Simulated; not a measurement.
# Zn2SeS (R3m): a series of runs

The runs below take Zn2SeS through elastic constants, Born charges and dielectric tensor, with PBEsol.

Everything below comes from runs of the program. Logs are shortened: lines on timing, memory, paths and dates and some standing lists are left out, and cuts for length are marked.

### Step 1. The structure

Symmetry: R3m, No. 160, trigonal system. The conventional cell has a = 3.907 Å, b = 3.907 Å, c = 19.151 Å, α = 90.00°, β = 90.00°, γ = 120.00°. Around Se (site symmetry 3m) lie 4 Zn at 2.42 to 2.45 Å. Around Zn (site symmetry 3m) lie 3 S at 2.37 Å and 1 Se at 2.45 Å. Around Zn (site symmetry 3m) lie 1 S at 2.33 Å and 3 Se at 2.42 Å. Around S (site symmetry 3m) lie 4 Zn at 2.33 to 2.37 Å.

The cell comes from a database or a generator and needn't be the stable form of this composition.

### Step 2. Elastic constants, PBEsol

input.yaml reads:

```yaml
crystal:
  lattice:
    - [1.9537496344, 1.1279978773, 6.383653157]
    - [-1.9537496344, 1.1279978773, 6.383653157]
    - [0.0, -2.2559957547, 6.383653157]
  atoms:
    - { symbol: Se, position: [0.62452694, 0.62452694, 0.62452694] }
    - { symbol: Zn, position: [0.49637739, 0.49637739, 0.49637739] }
    - { symbol: Zn, position: [0.00374386, 0.00374386, 0.00374386] }
    - { symbol: S, position: [0.12535081, 0.12535081, 0.12535081] }
hamiltonian:
  xc: pbesol
  pseudopotentials: { kind: paw }
kpoints:
  mp_grid: { grid: [8, 8, 8] }
scf:
  occupations: { method: fixed }
output:
  forces: true
  stress: true
elastic:
  mode: relaxed_ion
  stencil: two_point
```

Potentials or basis: built-in PAW.

On the command line:

```bash
dft run input.yaml --threads 2 --pin off --max-ram 5632MiB --backend cpu --events-out ev --progress --plain --runs-dir out
```

What it wrote:

```text
Warning: RAYON_NUM_THREADS=2 ignored (pool sized by the plan → 2); use --threads N
Engine: dft, x86_64-unknown-linux-gnu
Pseudopotentials: kind: paw
Pseudopotential: Se, paw, valence charge 16, recommended cutoff 420 eV (normal), Se.paw
Pseudopotential: Zn, paw, valence charge 12, recommended cutoff 420 eV (normal), Zn.paw
Pseudopotential: S, paw, valence charge 6, recommended cutoff 420 eV (normal), S.paw
Functional definition: PBEsol
  exchange = pbesol_x
  correlation = pbesol_c
Crystal: 4 atoms, lattice volume = 84.411 Å³
Basis set: ecut = 420 eV, 1701 PW (Γ), exchange–correlation on 96×96×96 points (8 copies of the dense FFT grid, shifted against one another)
Bands: 28, of which v1, the nominal top of the filled ones, is band 23 counted from 1 (22 counted from 0)
Symmetry: 6 space group operations
Space group: R3m (ITA 160), of the structure as read, at distance tolerance 4.4e-5 Å
k-points: 65 of 512 (time reversal used)
Non-local potential: Se, projectors of the file, l = 0: 2, l = 1: 2, l = 2: 3, l = 3: 1
Non-local potential: Zn, projectors of the file, l = 0: 2, l = 1: 2, l = 2: 3, l = 3: 1
Non-local potential: S, projectors of the file, l = 0: 2, l = 1: 2, l = 2: 2
PAW form: soft (Blöchl's): semilocal exchange-correlation on the pseudo side does not see the compensation charge
PAW frozen core: Se, regenerated for the run's functional, and the local potential with it (the file was generated under x = pbe(κ = 0.804, μ = 0.2195149727645171), c = pbe(β = 0.06672455060314922))
PAW frozen core: Zn, regenerated for the run's functional, and the local potential with it (the file was generated under x = pbe(κ = 0.804, μ = 0.2195149727645171), c = pbe(β = 0.06672455060314922))
PAW frozen core: S, regenerated for the run's functional, and the local potential with it (the file was generated under x = pbe(κ = 0.804, μ = 0.2195149727645171), c = pbe(β = 0.06672455060314922))
PAW one-centre angular grid: Se, 590 points (default); XC on 64 Gauss nodes
PAW one-centre angular grid: Zn, 590 points (default); XC on 64 Gauss nodes
PAW one-centre angular grid: S, 110 points (default); XC on 64 Gauss nodes
Initial density: superposition of atomic densities (neutral atoms: chi_scale 0, normalization atom), corrected by the library's trained network
Initial wavefunctions: pseudopotential atomic-orbital guess
Functional: x = pbesol(κ = 0.804, μ = 0.12345679012345678), c = pbesol(β = 0.046)
SCF iter   1: F=—  HF=-12873.847813 eV  |F-HF|=—  |Δ(HF+E_count)|=         —  Δρ=4.80e-3  dr2=2.27e-2  ethr=1.77e-3  ⟨swp⟩=4.9  Hψ=7335  notcnv=0  defer=190
preconditioner: auto → Resta (q_TF=auto, 2.466 Å⁻¹)  ε∞=6.0  [insulator: Δε(μ)=1.351 eV  Ē_g=10.814 eV  n_scr=22 (ndim 8)  ℏωp=24.2 eV  f_vac=0.071  ε∞_Penn≈6.0]
SCF iter   2: F=—  HF=-12873.841374 eV  |F-HF|=—  |Δ(HF+E_count)|=   6.44e-3  Δρ=1.74e-3  dr2=4.69e-3  ethr=4.94e-5  ⟨swp⟩=2.0  Hψ=3443  notcnv=0  defer=195
SCF iter   3: F=—  HF=-12873.840524 eV  |F-HF|=—  |Δ(HF+E_count)|=   8.51e-4  Δρ=1.34e-3  dr2=1.12e-3  ethr=1.02e-5  ⟨swp⟩=2.0  Hψ=3000  notcnv=0  defer=195
SCF iter   4: F=—  HF=-12873.840159 eV  |F-HF|=—  |Δ(HF+E_count)|=   3.65e-4  Δρ=3.87e-4  dr2=1.47e-4  ethr=2.43e-6  ⟨swp⟩=2.0  Hψ=2919  notcnv=0  defer=195
SCF iter   5: F=—  HF=-12873.840218 eV  |F-HF|=—  |Δ(HF+E_count)|=   5.97e-5  Δρ=1.05e-4  dr2=1.39e-5  ethr=3.19e-7  ⟨swp⟩=2.8  Hψ=2864  notcnv=0  defer=136
SCF iter   6: F=—  HF=-12873.840234 eV  |F-HF|=—  |Δ(HF+E_count)|=   1.55e-5  Δρ=4.59e-5  dr2=1.56e-6  ethr=3.02e-8  ⟨swp⟩=2.0  Hψ=2960  notcnv=0  defer=65
SCF iter   7: F=—  HF=-12873.840246 eV  |F-HF|=—  |Δ(HF+E_count)|=   1.24e-5  Δρ=3.77e-5  dr2=7.10e-7  ethr=3.40e-9  ⟨swp⟩=2.0  Hψ=3251  notcnv=0  defer=65
SCF iter   8: F=—  HF=-12873.840246 eV  |F-HF|=—  |Δ(HF+E_count)|=   3.14e-7  Δρ=8.17e-6  dr2=4.56e-8  ethr=1.54e-9  ⟨swp⟩=2.0  Hψ=2795  notcnv=0  defer=65
SCF iter   9: F=—  HF=-12873.840246 eV  |F-HF|=—  |Δ(HF+E_count)|=   9.62e-8  Δρ=3.32e-6  dr2=8.09e-9  ethr=9.92e-11  ⟨swp⟩=2.0  Hψ=3250  notcnv=0  defer=65
SCF iter  10: F=—  HF=-12873.840246 eV  |F-HF|=—  |Δ(HF+E_count)|=  6.40e-10  Δρ=6.27e-7  dr2=5.40e-10  ethr=1.76e-11  ⟨swp⟩=2.0  Hψ=3250  notcnv=0  defer=65
SCF iter  11: F=—  HF=-12873.840246 eV  |F-HF|=—  |Δ(HF+E_count)|=  7.22e-10  Δρ=3.24e-7  dr2=1.25e-10  ethr=1.17e-12  ⟨swp⟩=2.0  Hψ=2812  notcnv=0  defer=65
SCF iter  12: F=—  HF=-12873.840246 eV  |F-HF|=—  |Δ(HF+E_count)|=  1.44e-10  Δρ=4.03e-7  dr2=7.34e-11  ethr=2.72e-13 (applied; sched 1.00e-12)  ⟨swp⟩=2.0  Hψ=2873  notcnv=0  defer=65
SCF iter  13: F=—  HF=-12873.840246 eV  |F-HF|=—  |Δ(HF+E_count)|=  3.64e-11  Δρ=4.98e-8  dr2=2.00e-12  ethr=1.60e-13 (applied; sched 1.00e-12)  ⟨swp⟩=2.0  Hψ=2795  notcnv=0  defer=65
SCF iter  14: F=—  HF=-12873.840246 eV  |F-HF|=—  |Δ(HF+E_count)|=  7.28e-12  Δρ=2.36e-8  dr2=4.41e-13  ethr=4.34e-15 (applied; sched 1.00e-12)  ⟨swp⟩=2.0  Hψ=2847  notcnv=0  defer=65
SCF iter  15: F=-12873.840246 eV  HF=-12873.840246 eV  |F-HF|=3.64e-12  |Δ(HF+E_count)|=  3.64e-12  Δρ=5.73e-9  dr2=4.06e-14  ethr=1.00e-12  ⟨swp⟩=9.8  Hψ=9559  notcnv=0
SCF 1 converged in 15 iterations: F = -12873.840246 eV  dr2 = 4.06e-14
relax step   1: F+E_penalty+E_count = -12873.84024603 eV  Δ(F+E_penalty+E_count) = +0.000e0 eV  max|allowed force component| = 1.758e-2 eV/Å  Δτ_max = 0.0000 Å  (15 SCF iters, accepted)
[... 418 lines left out ...]
SCF iter   7: F=-12873.840264 eV  HF=-12873.840264 eV  |F-HF|=1.82e-12  |Δ(HF+E_count)|=  1.82e-12  Δρ=3.33e-9  dr2=4.98e-15  ethr=1.00e-12  ⟨swp⟩=4.0  Hψ=14296  notcnv=0
SCF 35 converged in 7 iterations: F = -12873.840264 eV  dr2 = 4.98e-15
SCF converged after 10 iterations
Free energy (F): -12873.840294 eV
Harris-Foulkes:  -12873.840294 eV  (|F-HF|=0.00e0)
Internal energy: -12873.840294 eV  (E = F + TS)
E sigma→0 (E₀):  -12873.840294 eV
Fermi energy:    6.441856 eV
--- Per-component energies (eV) ---
  E_band       = -381.353899
  E_kinetic    = 488.087122
  E_local      = -6653.841618  (includes V_loc(G=0)·N_el)
  E_nonlocal   = 666.725652
  E_hartree    = 2993.964517
  E_xc         = -470.732563
  E_vxc        = -290.429556  (∫ρ·V_xc dr)
  E_paw        = -6034.124789  (= ΣΔE_a)
  E_vpaw       = -579.823258  (= ΣTr[D̂ρ^β])
  E_aug_tail   = -0.001274  (compensation charges beyond the density's cutoff)
  E_ewald      = -3866.582450
  E_core_change = 2.665110  (= ΣΔE_core)
  E_smearing   = -0.000000  (= −TS)
  E_closure    = 0.000000  (closes the sum)
  Σ components = -12873.840294   (vs F -12873.840294, Δ=0.00e0)
--- Forces (eV/Å), atoms counted from 1 ---
  atom   1  Se     0.00000000    -0.00000000     0.00000447
  atom   2  Zn     0.00000000     0.00000000    -0.00000450
  atom   3  Zn     0.00000000     0.00000000    -0.00000123
  atom   4  S      0.00000000    -0.00000000     0.00000115
  max |Σ_I F_I| component: 1.17e-7 eV/Å
--- Stress (GPa, compression-positive) ---
       -1.189346      -0.000000      -0.000000
        0.000000      -1.189346      -0.000000
        0.000000      -0.000000      -1.134233
  P = ⅓ Tr σ = -1.1710 GPa (-11.710 kbar)
--- Band table (eV; the first three rows and the last of 65) ---
  k-point 0: bands = ["-40.3916", "-40.3871", "-40.3871", "-40.3784", "-40.3784", "-6.9705", "-6.0916", "-0.2611", "-0.2611", "-0.2163", "-0.0555", "-0.0555", "0.1841", "0.1841", "0.2960", "0.2960", "0.4071", "0.9202", "5.2504", "5.2504", "6.2443", "6.4419", "6.4419", "7.8042", "9.1658", "12.2452", "12.2452", "12.3144"]
  k-point 1: bands = ["-40.3916", "-40.3871", "-40.3871", "-40.3784", "-40.3783", "-6.8681", "-6.0415", "-0.2618", "-0.2367", "-0.1989", "-0.0574", "-0.0332", "0.1657", "0.1838", "0.2688", "0.2948", "0.4143", "1.1008", "4.5039", "5.0908", "5.3456", "6.0569", "6.1849", "8.7412", "9.9613", "11.8729", "12.3250", "12.6354"]
  k-point 2: bands = ["-40.3915", "-40.3871", "-40.3870", "-40.3784", "-40.3782", "-6.5919", "-5.9282", "-0.2525", "-0.1763", "-0.1475", "-0.0645", "0.0186", "0.1500", "0.1834", "0.2464", "0.2979", "0.4382", "1.4807", "3.3301", "3.8531", "4.7455", "5.5098", "5.6460", "9.7971", "10.5362", "11.4395", "12.4448", "13.4040"]
  k-point 64: bands = ["-40.3916", "-40.3871", "-40.3871", "-40.3784", "-40.3784", "-6.5803", "-6.5599", "-0.2431", "-0.2431", "-0.2036", "-0.1184", "-0.0517", "-0.0517", "0.1650", "0.1650", "0.2873", "0.2873", "3.1447", "3.3969", "5.4101", "5.4101", "6.1992", "6.1992", "9.0332", "9.5577", "12.5990", "12.7257", "12.7257"]
--- Elastic constants: 3 strain directions × 2 members + reference (group order 6) ---
  dense FFT box of the reference and of every strained cell: 48×48×48
  strains applied: 11, 33, 23; error gains: componentwise 1.00 (the most a stress slope's error grows in a printed constant), spectral 1.41 (1 for all six strains in a standard setting)
  reference relaxed by the batch: 5 steps; max|allowed force component| 1.76e-2 eV/Å at the deck's positions, 4.48e-6 at the last accepted step, 4.50e-6 by the solve of record
  largest displacement 2.0e-3 Å; the constants are those of the deck's cell at these positions:
  atoms:
    - { symbol: Se, position: [0.6244369591640946, 0.6244369591640946, 0.6244369591640947] }
    - { symbol: Zn, position: [0.49628983737195015, 0.49628983737195015, 0.4962898373719502] }
    - { symbol: Zn, position: [0.0038497951431070783, 0.0038497951431070783, 0.003849795143107079] }
    - { symbol: S, position: [0.12542240832084797, 0.12542240832084797, 0.12542240832084797] }
  C = ∂σ_k/∂η_j (tension-positive GPa; Voigt order 11 22 33 23 13 12):
       115.320     44.506     37.284    -11.045      0.000      0.000
        44.506    115.320     37.284     11.045      0.000      0.000
        37.316     37.316    124.513     -0.000      0.000      0.000
       -11.050     11.050     -0.000     27.330      0.000      0.000
         0.000     -0.000      0.000      0.000     27.330    -11.050
         0.000      0.000      0.000      0.000    -11.045     35.407
  reference stress σ⁰ (GPa):      1.189      1.189      1.134      0.000      0.000      0.000
  C* (energy form; C + prestress term) asymmetry max|C*_kj − C*_jk| = 2.233e-2 GPa — a small one proves nothing (zero by symmetry where the batch's group is 432, −43m or m−3m); a large one is finite-difference/SCF noise where every solve meets its electron count
  moduli (Voigt/Reuss/Hill, GPa): K = 65.93/65.93/65.93   G = 33.75/29.16/31.45   E = 81.41   ν = 0.294
  mechanically stable: yes (min eigenvalue of sym C = 19.61 GPa)
  strain η (Voigt 11):  stress-route row diagonal C_11 = 115.32 GPa, energy-path curvature d²(F+E_count+ΔE)/dδ²/Ω₀ = 115.38 GPa
         δ    σ_11 (GPa)             F (eV)   n_scf  n_hpsi   n_pw
    -2.000e-3       0.9576      -12873.8414177       6   58747   1701   relax 5 steps, max|allowed force component| 2.50e-5 eV/Å
     2.000e-3       1.4188      -12873.8389198       8   62551   1701   relax 5 steps, max|allowed force component| 1.61e-5 eV/Å
  strain η (Voigt 33):  stress-route row diagonal C_33 = 124.51 GPa, energy-path curvature d²(F+E_count+ΔE)/dδ²/Ω₀ = 124.49 GPa
         δ    σ_33 (GPa)             F (eV)   n_scf  n_hpsi   n_pw
    -2.000e-3       0.8842      -12873.8413463       7   26122   1701   relax 3 steps, max|allowed force component| 1.58e-6 eV/Å
     2.000e-3       1.3822      -12873.8389662       7   26822   1701   relax 4 steps, max|allowed force component| 2.01e-5 eV/Å
  strain η (Voigt 23):  stress-route row diagonal C_44 = 27.33 GPa, energy-path curvature d²(F+E_count+ΔE)/dδ²/Ω₀ = 26.87 GPa
         δ    σ_23 (GPa)             F (eV)   n_scf  n_hpsi   n_pw
    -2.000e-3      -0.0547      -12873.8402663       7   60752   1701   relax 4 steps, max|allowed force component| 2.45e-5 eV/Å
     2.000e-3       0.0546      -12873.8402644       7   60872   1701   relax 2 steps, max|allowed force component| 3.73e-5 eV/Å
```

It took 6.3 min on 2 threads of Intel Xeon Platinum 8375C at 2.90GHz (Ice Lake), shared host; peak memory 0.72 GiB.

Results:

| Quantity | Value |
| --- | --- |
| Free energy | -12873.8403 eV |
| Pressure | -1.2 GPa |
| Band gap on the k mesh | 1.36 eV, direct |
| Voigt bulk modulus | 66 GPa |

Elastic tensor in Voigt notation (GPa, in the Cartesian axes of the cell as first typed):
```
115  45  37 -11   0   0
 45 115  37  11   0   0
 37  37 125   0   0   0
-11  11   0  27   0   0
  0   0   0   0  27 -11
  0   0   0   0 -11  35
```

Caveat: the PAW data sets come from PBE, with cores solved anew for the run's functional, which leaves a small shift of forces and pressure.

[end of part 1 of 2]
